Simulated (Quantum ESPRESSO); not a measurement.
Crystal: FeO (Wuestite).

```xyz
2
Lattice="1.5188 0.8769 2.5196 -1.5188 0.8769 2.5196 0.0000 -1.7538 2.5196" Properties=species:S:1:pos:R:3 pbc="T T T"
Fe    0.0000    0.0000    0.0000
O     0.0000    0.0000    3.7794
```

Base run:

```yaml
Program: Quantum ESPRESSO 7.5
Functional: PBEsol
Potentials_or_basis: GBRV 1.5 PBEsol
Cutoff: 762 eV
Density_cutoff: 6095 eV
k_mesh: 9 × 9 × 9
Occupations: fermi-dirac, width 0.05 eV
Spin: no spin polarisation
```

Its results: band gap on the k mesh none (metal or under the smearing width); pressure -34.5 GPa.

Question: The run is repeated on the same cell with these changes: spin from no spin polarisation to collinear spin, random start. What comes out?

Answer: Band gap on the k mesh none (metal or under the smearing width); pressure -9.4 GPa; net moment -4.00 μB per cell; site moments Fe -3.46; O -0.32 μB.

Caveats: semilocal functionals often make such compounds metallic where correlation or magnetic order opens a gap, which also shifts bond lengths; the pressure on the cell as given is tens of GPa (some runs); a cell with one magnetic atom can't hold antiferromagnetic order, which such compounds often take (some runs).

Cost: of two timed runs behind this (PBEsol single point; inputs of 2 atoms), the shorter took 18 s of wall time and the longer 42 s, on 2 MPI ranks of AMD EPYC 7R43 (Zen 3). The hosts were shared with other jobs.
